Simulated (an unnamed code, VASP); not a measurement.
One calculation of LiF, two programs

```
Li F
1.0
     0.00000    2.34202    2.34202
     2.34202    0.00000    2.34202
     2.34202    2.34202    0.00000
Li F
1 1
Cartesian
  0.0000 0.0000 0.0000
  2.3420 2.3420 2.3420
```

Alike in both runs: task relaxation of cell and atoms; functional PBEsol; k mesh 8 × 8 × 8; occupations gaussian, width 0.1 eV; no spin polarisation.

|  | VASP | unnamed code |
| --- | --- | --- |
| version | VASP 6.6.1 | unnamed code |
| potentials or method | VASP PAW PBE potentials, release 64 (Li_sv, F) | scalar-relativistic, plane waves, PAW |
| plane-wave cutoff (eV) | 600 | 420 |
| valence electrons in the cell | 10 | 10 |

VASP gave:

```
gap on the k mesh at the Fermi level, each at its own relaxed structure (eV) : 9.03
relaxed volume (Å³/atom)                                                     : 8.05
relaxed cell length with the largest relative difference (Å)                 : 2.834
energy change over the relaxation (meV/atom)                                 : -299
```

Problem. What did the unnamed code give for the same quantities?

Solution. gap on the k mesh at the Fermi level, each at its own relaxed structure (eV): 9.05; relaxed volume (Å³/atom): 8.05; relaxed cell length with the largest relative difference (Å): 2.834; energy change over the relaxation (meV/atom): -285.

Caveats: the cutoff is under 1.25 times the usual one of these potentials, so pressure, stress and relaxed cells hold a basis-set (Pulay) error (VASP); the volume moved by over 15 % (VASP); the PAW data sets were made with another functional, which shifts forces and pressure a little (VASP). A k mesh can miss the band edges.
